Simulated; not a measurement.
# LiBr under changes of volume

One of the cells (20.812 Å³/atom); the others are scaled copies at fixed shape and fractional positions:

```
Br Li
1.0
     0.00000    2.75065    2.75065
     2.75065    0.00000    2.75065
     2.75065    2.75065    0.00000
Br Li
1 1
Direct
  0.50000 0.50000 0.50000
  0.00000 0.00000 0.00000
```

| Quantity | Value |
| --- | --- |
| Program | unnamed code |
| Functional | PBE |
| Dispersion | D3(BJ) |
| Potentials or basis | built-in PAW polarizable |
| Cutoff | 420 eV (not typed: the program's choice for these potentials) |
| k mesh | 8 × 8 × 8 |
| Occupations | fermi-dirac, width 0.1 eV |
| Spin | spin-orbit coupling, no magnetisation |

| volume (Å³/atom) | energy over the lowest point (meV/atom) | pressure (GPa) | gap on the mesh (eV) |
| --- | --- | --- | --- |
| 19.563 | 0.00 | -0.2 | 5.04 |
| 19.979 | 1.19 | -0.8 | 4.94 |
| 20.395 | 3.88 | -1.3 | 4.85 |
| 20.812 | 7.89 | -1.8 | 4.76 |
| 21.228 | 13.08 | -2.2 | 4.68 |
| 21.644 | ? | ? | ? |
| 22.060 | 26.53 | -2.9 | 4.52 |

**Question.** What does the run at 21.644 Å³/atom give?

**Answer.** Energy over the lowest point 19.34 meV/atom; pressure -2.6 GPa; gap on the mesh 4.60 eV.

Worked out: A Birch-Murnaghan fit of order 3 (a polynomial in V^(-2/3)) to the other rows has its minimum at 19.46 Å³/atom, just outside them, with B0 = V·E''(V) = 31 GPa and B' = 4.3. It gives 19.33 meV/atom at 21.644 Å³/atom, against the run's 19.34, and -dE/dV = -2.6 GPa, against -2.6. A straight line through the other rows of the gap, of slope -4.31 eV per unit of ln V (its deformation potential), gives 4.60 eV, against the run's 4.60.

Energies are extrapolated to zero smearing.

Time and hardware: 7 timed runs behind this (PBE+D3(BJ) single point with spin-orbit coupling; inputs of 2 atoms) took 3.4 to 6.4 s of wall time each (median 4 s), on one thread of Arm Neoverse V1. Launch command: `dft run input.yaml --threads 1 --pin off --max-ram 2560MiB --backend cpu --events-out ev --progress --plain --runs-dir out`. The hosts were shared, and the program was a development build.
